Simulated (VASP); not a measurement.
BiRh:

```
Bi Rh
1.0
     4.09400    0.00000    0.00000
    -2.04700    3.54551    0.00000
     0.00000    0.00000    5.66300
Bi Rh
2 2
Direct
  0.33333 0.66667 0.25000
  0.66667 0.33333 0.75000
  0.00000 0.00000 0.00000
  0.00000 0.00000 0.50000
```

| Item | Value |
| --- | --- |
| Program | VASP 6.6.1 |
| Task | relaxation of cell and atoms |
| Functional | LDA |
| Potentials or basis | VASP PAW LDA potentials, release 64 (Bi_d, Rh_pv) |
| Cutoff | 600 eV |
| k mesh | 12 × 12 × 7 |
| Occupations | methfessel-paxton, width 0.1 eV |
| Spin | no spin polarisation |

At the start: pressure -2.4 GPa; volume 20.55 Å³/atom.

Question: Where does the relaxation end?

Answer: Over 6 steps the energy falls by 3.1 meV/atom and the volume is 20.20 Å³/atom (-1.7 %); space group P6_3/mmc (No. 194, to 0.05 Å).

Step by step:
| step | energy change (eV) | largest force (eV/Å) | pressure (GPa) | volume (Å³) |
| --- | --- | --- | --- | --- |
| 1 | 0.0000 | 0.0000 | -2.38 | 82.20 |
| 2 | 0.0157 | 0.0000 | 4.29 | 78.62 |
| 3 | -0.0117 | 0.0000 | 0.06 | 80.75 |
| 4 | -0.0117 | 0.0000 | 0.13 | 80.72 |
| 5 | -0.0124 | 0.0000 | 0.08 | 80.76 |
| 6 | -0.0125 | 0.0000 | 0.07 | 80.78 |

Final structure:
```xyz
4
Lattice="4.0827 0.0000 0.0000 -2.0414 3.5358 0.0000 0.0000 0.0000 5.5959" Properties=species:S:1:pos:R:3 pbc="T T T"
Bi    0.0000    2.3572    1.3990
Bi    2.0414    1.1786    4.1970
Rh    0.0000    0.0000    0.0000
Rh    0.0000    0.0000    2.7980
```

Time and hardware: the LDA cell relaxation behind this (4 atoms in its input) took 13 min on one MPI rank of Intel Xeon Platinum 8488C (Sapphire Rapids). Launch command: `mpirun -np 1 vasp_std > vasp.out`. The host was shared, so the time is rough.
